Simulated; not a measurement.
A relaxation computed with an electronic-structure code, from input to last step.

```yaml
crystal:
  lattice:
    - [5.0947002963, 0.0, 0.0]
    - [0.0, 5.3132478581, 3.0114602534]
    - [0.0, -5.3132478581, 3.0114602534]
  atoms:
    - { symbol: Cs, position: [0.75, 0.3097979529, 0.6853533636] }
    - { symbol: Cs, position: [0.25, 0.6853533636, 0.3097979529] }
    - { symbol: Cu, position: [0.0, 0.9975647736, 0.9975647736] }
    - { symbol: Cu, position: [0.5, 0.9975647736, 0.9975647736] }
    - { symbol: O, position: [0.75, 0.8735821313, 0.1221370051] }
    - { symbol: O, position: [0.25, 0.1221370051, 0.8735821313] }
basis:
  ecutwfc: 420
kpoints:
  mp_grid: { grid: [6, 6, 6] }
hamiltonian:
  xc: pbe
scf:
  occupations: { method: gaussian, width: 0.02 }
output:
  forces: true
  stress: true
  eigenvalues: true
relax:
  adjacent_minimum: "off"
  f_tol: 0.005
  max_steps: 80
  cell: { stress_tol: 0.05 }
```

```bash
dft run input.yaml --threads 1 --pin off --max-ram 2560MiB --backend cpu --events-out ev --progress --plain --runs-dir out
```

All numbers below come from DFT PBE, scalar-relativistic, plane waves, PAW.

Of 5 frames 5 are shown, positions in Å and forces in eV/Å; the SCF threshold varies from step to step. Steps run on the plane waves of an earlier cell, with a Pulay correction in the pressure. The basis is chosen afresh for the last frame, the zero of the energies, and at times for earlier ones too; energy and pressure step there, also at an unchanged geometry.

```xyz
6
Lattice="5.0947 0.0000 0.0000 0.0000 5.3132 3.0115 0.0000 -5.3132 3.0115" Properties=species:S:1:pos:R:3:forces:R:3 pbc="T T T" step=1 free_energy_over_end_meV_per_atom=0.16 pressure_GPa=0.15
Cs    3.8210   -1.9954    2.9969    0.0000    0.0061    0.0012
Cs    1.2737    1.9954    2.9969    0.0000   -0.0061    0.0012
Cu    0.0000    0.0000    6.0083    0.0000    0.0000    0.0040
Cu    2.5473    0.0000    6.0083    0.0000    0.0000    0.0040
O     3.8210    3.9926    2.9986    0.0000   -0.0070   -0.0052
O     1.2737   -3.9926    2.9986    0.0000    0.0070   -0.0052
6
Lattice="5.0989 0.0000 0.0000 0.0000 5.3325 3.0131 0.0000 -5.3325 3.0131" Properties=species:S:1:pos:R:3:forces:R:3 pbc="T T T" step=2 free_energy_over_end_meV_per_atom=0.19 pressure_GPa=0.06
Cs    3.8242   -2.0065    2.9988    0.0000    0.0048    0.0004
Cs    1.2747    2.0065    2.9988    0.0000   -0.0048    0.0004
Cu    0.0000    0.0000    6.0117    0.0000    0.0000    0.0022
Cu    2.5494    0.0000    6.0117    0.0000    0.0000    0.0022
O     3.8242    4.0124    2.9995    0.0000   -0.0089   -0.0025
O     1.2747   -4.0124    2.9995    0.0000    0.0089   -0.0025
6
Lattice="5.1033 0.0000 0.0000 0.0000 5.3492 3.0090 0.0000 -5.3492 3.0090" Properties=species:S:1:pos:R:3:forces:R:3 pbc="T T T" step=3 free_energy_over_end_meV_per_atom=0.23 pressure_GPa=0.00
Cs    3.8275   -2.0149    2.9950    0.0000    0.0010   -0.0001
Cs    1.2758    2.0149    2.9950    0.0000   -0.0010   -0.0001
Cu    0.0000    0.0000    6.0039    0.0000    0.0000    0.0001
Cu    2.5517    0.0000    6.0039    0.0000    0.0000    0.0001
O     3.8275    4.0296    2.9950    0.0000   -0.0028    0.0000
O     1.2758   -4.0296    2.9950    0.0000    0.0028    0.0000
6
Lattice="5.1061 0.0000 0.0000 0.0000 5.3555 3.0046 0.0000 -5.3555 3.0046" Properties=species:S:1:pos:R:3:forces:R:3 pbc="T T T" step=4 free_energy_over_end_meV_per_atom=0.23 pressure_GPa=-0.01
Cs    3.8296   -2.0190    2.9906    0.0000    0.0006   -0.0001
Cs    1.2765    2.0190    2.9906    0.0000   -0.0006   -0.0001
Cu    0.0000    0.0000    5.9953    0.0000    0.0000   -0.0005
Cu    2.5531    0.0000    5.9953    0.0000    0.0000   -0.0005
O     3.8296    4.0363    2.9904    0.0000    0.0024    0.0006
O     1.2765   -4.0363    2.9904    0.0000   -0.0024    0.0006
6
Lattice="5.1061 0.0000 0.0000 0.0000 5.3555 3.0046 0.0000 -5.3555 3.0046" Properties=species:S:1:pos:R:3:forces:R:3 pbc="T T T" step=5 free_energy_over_end_meV_per_atom=0.00 pressure_GPa=0.00
Cs    3.8296   -2.0190    2.9906    0.0000    0.0006   -0.0001
Cs    1.2765    2.0190    2.9906    0.0000   -0.0006   -0.0001
Cu    0.0000    0.0000    5.9953    0.0000    0.0000   -0.0005
Cu    2.5531    0.0000    5.9953    0.0000    0.0000   -0.0005
O     3.8296    4.0363    2.9904    0.0000    0.0021    0.0006
O     1.2765   -4.0363    2.9904    0.0000   -0.0021    0.0006
```

Time and hardware: the PBE cell relaxation behind this (6 atoms in its input) took 2.7 min of wall time on one thread (processor not recorded). The program was a development build.
